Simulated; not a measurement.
A sound run on GdCu (Pm-3m), start Gd1↑ Gd2↓ (DFT, LDA, PAW with the program's default frozen-core files, scalar-relativistic):

```yaml
crystal:
  lattice:
    - [0.0, 3.502, 3.502]
    - [3.502, 0.0, 0.0]
    - [0.0, 3.502, -3.502]
  atoms:
    - { symbol: Gd, position: [0.5, 0.5, 0.0], spin: 7.0 }
    - { symbol: Gd, position: [0.0, 0.5, 0.5], spin: -7.0 }
    - { symbol: Cu, position: [0.0, 0.0, 0.0] }
    - { symbol: Cu, position: [0.5, 0.0, 0.5] }
magnetization:
  spin_polarized: true
kpoints:
  mp_grid: { grid: [7, 10, 7] }
scf:
  occupations: { method: fermi_dirac, width: 0.05 }
hamiltonian:
  xc: lda
  pseudopotentials: { kind: paw }
output:
  forces: true
  stress: true
  eigenvalues: true
  populations: true
  write_density: true
  write_potential: true
  elf: true
  volumetric_format: npy
```

It converged in 17 iterations. Site moments (μB): Gd1 6.98, Gd2 -6.98, Cu3 0.00, Cu4 0.00. Cell moment 0.00 μB. Pressure -6.08 GPa.

The input is then changed, output keys apart:

```diff
-  occupations: { method: fermi_dirac, width: 0.05 }
+  occupations: { method: gaussian, width: 0.05 }
+  hubbard: { sites: [{ species: Gd, l: f, u_eff: 4.0 }], double_counting: fll }
```

Question: What does the program do with it?

Answer: Self-consistency was reached. Free energy -31365.4013 eV against -31365.7331 eV (not comparable, since the functional, the files or the filling changed), cell moment 0.00 μB, pressure -5.85 GPa.
```
Gd: projections on atomic orbitals take those of the free atom [Kr 4d10] 4f7 5s2 5p6 5d1 6s2, of charge +0.00 (hamiltonian.pseudopotentials.projection_atoms); the dataset's partial waves leave at most 2.5e-4 of an orbital's norm unspanned inside its sphere
Cu: projections on atomic orbitals take those of the free atom [Ne] 3s2 3p6 3d10 4s1, of charge +0.00 (hamiltonian.pseudopotentials.projection_atoms); the dataset's partial waves leave at most 2.0e-6 of an orbital's norm unspanned inside its sphere
Engine: dft
Pseudopotentials: kind: paw
Pseudopotential: Gd, paw, valence charge 18, recommended cutoff 420 eV (normal), Gd.paw
Pseudopotential: Cu, paw, valence charge 19, recommended cutoff 420 eV (normal), Cu.paw
Functional definition: SPW92
  exchange = slater_x
  correlation = pw_c
Crystal: 4 atoms, lattice volume = 85.897 Å³
Basis set: ecut = 420 eV, 1687 PW (Γ)
Bands: 53, of which v1, the nominal top of the filled ones, is band 37 counted from 1 (36 counted from 0)
Symmetry: 16 space group operations
Space group: P4/mmm (ITA 123), of the structure as read, at distance tolerance 4.4e-5 Å
Magnetic group: BNS 123.349 (UNI 1009), of the structure as read, at distance tolerance 4.4e-5 Å
[...]
       -0.000000       0.000000      -5.764077
  P = ⅓ Tr σ = -5.8478 GPa (-58.478 kbar)
--- Band table (eV; the first three rows and the last of 120) ---
  k-point 0 ↑: bands = ["-98.0797", "-98.0796", "-55.8896", "-55.8896", "-55.8869", "-55.8868", "-55.8858", "-55.8858", "-31.5398", "-28.5500", "-8.9729", "-8.9729", "-8.6882", "-6.6994", "-6.6994", "-6.3709", "6.6958", "6.6958", "6.7293", "6.7293", "6.7500", "6.7507", "6.7663", "7.4349", "9.6418", "10.2091", "10.2579", "10.3195", "10.7044", "10.7044", "10.9834", "10.9835", "10.9835", "11.2669", " …
  k-point 1 ↑: bands = ["-98.0797", "-98.0796", "-55.8896", "-55.8896", "-55.8869", "-55.8868", "-55.8858", "-55.8858", "-31.5397", "-28.5500", "-8.9730", "-8.9692", "-8.6882", "-6.7116", "-6.7054", "-6.3713", "6.6937", "6.6955", "6.7259", "6.7291", "6.7493", "6.7502", "6.7659", "7.6154", "9.7249", "10.2481", "10.3131", "10.3541", "10.7194", "10.7468", "10.9714", "10.9800", "10.9993", "11.2205", " …
  k-point 2 ↑: bands = ["-98.0797", "-98.0796", "-55.8896", "-55.8895", "-55.8869", "-55.8868", "-55.8858", "-55.8858", "-31.5394", "-28.5501", "-8.9731", "-8.9608", "-8.6881", "-6.7390", "-6.7191", "-6.3724", "6.6890", "6.6949", "6.7185", "6.7285", "6.7475", "6.7493", "6.7652", "8.1242", "9.8290", "10.3523", "10.4525", "10.4643", "10.7602", "10.8523", "10.9368", "10.9697", "11.0295", "11.0897", " …
  k-point 59 ↓: bands = ["-98.0796", "-98.0796", "-55.8899", "-55.8891", "-55.8877", "-55.8877", "-55.8862", "-55.8853", "-31.5093", "-28.5125", "-9.1698", "-8.9373", "-8.9329", "-6.9586", "-6.6373", "-6.6303", "6.6861", "6.7190", "6.7249", "6.7253", "6.7264", "6.7654", "6.7657", "9.6871", "9.7006", "10.2676", "10.3142", "10.6879", "10.7111", "10.7255", "10.7362", "11.2433", "11.2685", "11.6925",  …
Occupation matrices written to <dir>
--- Löwdin populations: 4 sites ---
  site symbol       q [e]    m [muB]
     0     Gd     18.2214     7.3857
     1     Gd     18.2214    -7.3857
     2     Cu     18.6332     0.0000
     3     Cu     18.6332     0.0000
  spilling = 0.003931 (of n_electrons = 74.000000)
```

Of two timed runs behind this (inputs of 4 atoms), the shorter needed 14 s of wall time and the longer 15 s, on 2 threads of Intel Xeon Platinum 8488C (Sapphire Rapids). Launch command: `dft run input.yaml --threads 2 --pin off --max-ram 6144MiB --backend cpu --events-out ev --progress --plain --runs-dir out`. The hosts were shared with other jobs. The program was a development build.
